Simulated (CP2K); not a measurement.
Crystal: SiS2.

```xyz
6
Lattice="5.8534 0.0000 0.0000 0.5735 5.8252 0.0000 -3.2134 -2.9126 3.9310" Properties=species:S:1:pos:R:3 pbc="T T T"
S     2.4972    2.0884    2.0952
S     2.6097    5.1931    0.1297
S     2.2104   -0.8242    3.8013
S    -0.8904   -0.6321    1.8358
Si    0.0000    0.0000    0.0000
Si    2.9267    0.0000    1.9655
```

The cell comes from a database or a generator and needn't be the stable form of this composition.

Base run:

| Property | Result |
| --- | --- |
| Program | CP2K 2026.2 |
| Functional | TB-mBJ |
| Potentials or basis | POTENTIAL_UZH S GTH-PBE-q6, Si GTH-PBE-q4; TZVP-MOLOPT-PBE-GTH basis |
| Density cutoff | 9184 eV |
| k mesh | 7 × 7 × 7 |
| Occupations | fermi-dirac, width 0.01 eV |
| Spin | no spin polarisation |

Its results: band gap on the k mesh 3.62 eV, indirect (least direct gap 3.81 eV).

The run is repeated on the same cell with these changes: functional from TB-mBJ to PBEsol; density cutoff from 9184 eV to 6123 eV; cutoff of the grids from 675 Ry to 450 Ry. What comes out?

Band gap on the k mesh 3.19 eV, indirect (least direct gap 3.28 eV).

Caveats: the basis of atomic orbitals isn't converged, which shifts pressures, moduli and gaps; this is a model potential without an energy functional, so only levels have meaning (some runs).

A k mesh can miss the band edges.

Wall times with 6 atoms in the input: PBEsol band structure, 15 s; TB-mBJ band structure, 51 s. They ran on 3 MPI ranks of Intel Xeon 6975P-C (Granite Rapids). Launch command: `OMP_NUM_THREADS=1 mpirun -n 3 cp2k.psmp -i sis2_bands.inp -o sis2_bands.out`. The times give a sense of scale, and aren't a controlled comparison. The hosts were shared, so the times are rough.
